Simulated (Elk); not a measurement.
# Band structure of Ce

```yaml
crystal:
  lattice:
    - [-1.94330, 1.94330, 1.94330]
    - [1.94330, -1.94330, 1.94330]
    - [1.94330, 1.94330, -1.94330]
  atoms:
    - { symbol: Ce, position: [0.00000, 0.00000, 0.00000] }
```

Conventional cell: a = 3.887 Å, b = 3.887 Å, c = 3.887 Å, α = 90.00°, β = 90.00°, γ = 90.00°. Ce (atom 1) has 8 Ce at 3.37 Å as nearest neighbours.

The cell is the one relaxed in the Materials Project (mp-10024), not relaxed further here; entries there can be hypothetical.

Where the f shell is localised, expect the real compound to differ from this run without U.

Runs of this kind can end on a higher state of the open shell or of the magnetic order, so this needn't be the ground state of the method.

No spin–orbit coupling, which matters for the heavy atoms here.

Computed with DFT, PBE, all-electron APW+lo, Dirac cores, scalar-relativistic bands in Elk 11.2.3 with local patches.

Settings: a Γ-centred 10×10×10 k mesh, Fermi–Dirac smearing of 0.0544 eV, R·Kmax = 8 on the mean sphere radius, lmax = 10, spin-polarised from start moments Ce up, ending with a cell moment of 1.01 μB; no run of a second program bears this one out, and levels, gaps and moments can depend on Elk's basis and start.

Points in fractions of the reciprocal vectors of this cell: Γ (0, 0, 0), H (0.5, -0.5, 0.5), N (0, 0, 0.5), P (0.25, 0.25, 0.25). The path joins them by straight lines in the order Γ–H–N–Γ–P–H–P–N; legs that retrace an earlier one aren't tabulated. Energies are in eV from the Fermi level.

Problem. Is there a gap?

Solution. none: bands cross the Fermi level, a metal.

Problem. List the levels between -8 and 0.5 eV at the symmetry points.

Solution. 
Γ spin-up: -3.27, -0.08, -0.08 (×2)
Γ spin-down: -2.86, 0.45 (×2), 0.47
H spin-up: -2.58 (×2), 0.16, 0.40, 0.41, 0.41
H spin-down: -2.26 (×2)
N spin-up: -2.27, -0.54, 0.01, 0.24, 0.40
N spin-down: -1.89, -0.13, 0.48
P spin-up: 0.38 (×2), 0.39, 0.41, 0.49, 0.50 (×2)
P spin-down: none in this range

Run time: the Elk run behind this took 2 min (wall time) on one thread (processor not recorded).
